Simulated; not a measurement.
**KCl: the effect of functional**

Crystal: KCl.

```xyz
2
Lattice="3.8897 0.0000 0.0000 0.0000 3.8897 0.0000 0.0000 0.0000 3.8897" Properties=species:S:1:pos:R:3 pbc="T T T"
K     0.0000    0.0000    0.0000
Cl    1.9449    1.9449    1.9449
```

Measurements of this composition are mostly on another form, of space group No. 225.

The cell isn't the ideal one: volume scaled by 1.04.

Alike in all runs:

* Program: an electronic-structure code
* Task: single point
* Potentials or basis: all-electron LAPW, scalar-relativistic
* Cutoff: 122 eV (chosen from the basis error)
* Basis error allowed: 0.001 eV/atom
* k mesh: 7 × 7 × 7
* Occupations: fermi-dirac, width 0.05 eV
* Spin: no spin polarisation

```tsv
functional	gap on the mesh (eV)	pressure (GPa)
LDA	4.23	-3.5
PBEsol	4.49	-1.9
r2SCAN	?	?
```

**Question.** What does the run with functional r2SCAN give?

**Answer.** gap on the mesh 5.40 eV; pressure -1.7 GPa.

Caveats: an odd mesh through Γ misses points on the zone boundary, where band edges often lie.

Runs at the PBE level aren't shown here.

Wall time of the runs with 2 atoms in the input: LDA single point, 3.5 s; PBEsol single point, 3.6 s; r2SCAN single point, 5.6 s. They ran on one thread of Arm Neoverse V1. Each time covers all that its run computed. The hosts were shared, so the times are rough. The program was a development build.
